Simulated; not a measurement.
# Relaxation of TaCuN2

Wanted: the geometry at rest of TaCuN2 (a database structure at a slightly changed volume), relaxing the atoms in a fixed cell, and its electronic structure there.

Computed, not measured: unnamed code, DFT, PBE, spin-orbit coupling, plane waves, PAW.

### 1 The structure

The structure is trigonal, space group R-3m (No. 166). The conventional cell has a = 3.152 Å, b = 3.152 Å, c = 17.527 Å, α = 90.00°, β = 90.00°, γ = 120.00°. Ta (site symmetry -3m) is surrounded by 6 N at 2.00 Å. Cu (site symmetry -3m) has 2 N at 2.09 Å as nearest neighbours. N (site symmetry 3m) is surrounded by 3 Ta at 2.00 Å and 1 Cu at 2.09 Å.

Coordinates:

```
Ta Cu N
1.0
     3.15194    0.00000    0.00000
    -1.57597    2.72966    0.00000
     0.00000   -1.81977    5.84221
Ta Cu N
1 1 2
Cartesian
  1.5760 -0.9099 2.9211
  0.0000 0.0000 0.0000
  0.0000 0.0000 2.0857
  1.5760 0.9099 3.7565
```

The first density is read from a saved solution for the starting cell.

### 2 The walk to rest

File input.yaml:

```yaml
crystal:
  lattice:
    - [3.151937, 0.0, 0.0]
    - [-1.575968, 2.729662, 0.0]
    - [0.0, -1.819771, 5.842209]
  atoms:
    - { symbol: Ta, position: [0.5, 0.0, 0.5] }
    - { symbol: Cu, position: [0.0, 0.0, 0.0] }
    - { symbol: "N", position: [0.119, 0.238, 0.357] }
    - { symbol: "N", position: [0.881, 0.762, 0.643] }
  symmetry: { detect: false, tolerance: 0.0003 }
kpoints:
  mp_grid: { grid: [7, 7, 7], shift: [0, 0, 0] }
magnetization:
  noncollinear: true
  spin_orbit: true
scf:
  occupations: { method: fermi_dirac }
  lower_state_search: "off"
hamiltonian:
  pseudopotentials: { kind: paw_fr }
  xc: pbe
basis:
  ecutwfc: 420
  fft_grid_basis: typed
relax:
  max_steps: 60
output:
  forces: true
  stress: true
  eigenvalues: true
  bader: true
  populations: true
  elf: true
  write_potential: true
  volumetric_format: npy
  dos:
    e_range: [-12, 8]
    de: 0.05
    projected: { site_lists: { Cu: [Cu], "N": ["N"], Ta: [Ta] } }
    method: { smearing: { sigma: 0.1, scheme: gaussian } }
checkpoint:
  read: saved_state
```

Launch:

```console
$ dft run input.yaml --threads 2 --pin off --max-ram 3584MiB --backend cpu --events-out ev --progress --plain --runs-dir out
```

Q: Predict the outcome of this session. Wanted: moves; energy gained; largest move; pressure left in the fixed cell; gap; least direct gap; Bader charges; moments.

As calculated:

| quantity | value |
| --- | --- |
| moves | 4 |
| energy gained | 356.7 meV/atom |
| largest move | 0.23 Å (N) |
| space group (0.01 Å), before / after | R-3m / R-3m |
| pressure left in the fixed cell | 0.1 GPa |
| gap (mesh) | 0.53 eV, indirect |
| least direct gap | 1.00 eV |
| Bader charges | Ta +2.54, Cu +0.54, N -1.54 e |
| moments | none |

**Reading.** In the fixed cell the largest move of an atom is 0.23 Å; the energy fell by 356.7 meV per atom. It is gapped: 0.53 eV, with the least direct gap at 1.00 eV; within 0.7 eV of the edges the states project mainly on Cu d (53 %) and N p (32 %) below and Ta d (58 %) and N p (19 %) above. Gaps from semilocal functionals tend to lie below the measured ones. The spin density vanishes in this state. No starting moment was given, so this is set by the input, not found. Ta loses most charge (+2.54 e on average) and N gains most (-1.54 e).

Keep in mind: the program displaced the start to leave a saddle point; a band edge lies within two smearing widths of the Fermi level; the SCF threshold is loose for a stress.

Run time: the run behind this (4 atoms in its input) took 17 min on 2 threads of Arm Neoverse V1. The host was shared, and the program was a development build.
